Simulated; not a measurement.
Runs of the program on CsI. The structure is cubic, space group Pm-3m (No. 221). Conventional cell: a = 4.567 Å, b = 4.567 Å, c = 4.567 Å, α = 90.00°, β = 90.00°, γ = 90.00°. Around Cs (site symmetry m-3m) lie 8 I at 3.95 Å. I (site symmetry m-3m) is surrounded by 8 Cs at 3.95 Å.

| task | level | cell | cutoff (eV) | gap on the mesh (eV) | pressure (GPa) | relaxed volume (Å³/atom) |
| --- | --- | --- | --- | --- | --- | --- |
| relaxation of cell and atoms | LDA | relaxed | - | (b) | 0.0 | (a) |
| band structure | RPBE | as given | 90 | 4.17 | (c) | - |
| relaxation of cell and atoms | RPBE | relaxed | - | 3.64 | 0.0 | 57.72 |
| relaxation of cell and atoms | revPBE+D4 | relaxed | - | 3.91 | 0.0 | 51.00 |

Alike in all rows: potentials or basis all-electron LAPW, scalar-relativistic; no spin polarisation; k mesh 6 × 6 × 6; smearing fermi-dirac 0.05 eV; basis error allowed 0.001 eV/atom.

**Question.** Fill in the values left out.

**Answer.** (a) 42.65; (b) 3.80; (c) 2.0.

Caveats: spin-orbit coupling is left out, which moves the levels of the heavy elements; the volume moved by -10 % from the deposited cell, more than functionals usually miss (some runs); the volume moved by over 15 % (some runs); the volume moved by +21 % from the deposited cell, more than functionals usually miss (some runs).

A k mesh can miss the band edges, and the runs leave out spin-orbit coupling on Cs, I.

Runs at the PBE level aren't shown here.

Wall times with 2 atoms in the input: RPBE band structure, 6 s; revPBE+D4 cell relaxation, 13 s; LDA cell relaxation, 15 s; RPBE cell relaxation, 17 s. They ran on one thread of Arm Neoverse V2. Launch command: `dft run input.yaml --threads 1 --pin off --max-ram 3072MiB --backend cpu --events-out ev --progress --plain --runs-dir out`. Each time covers all that its run computed. The hosts were shared, so the times are rough. The program was a development build.
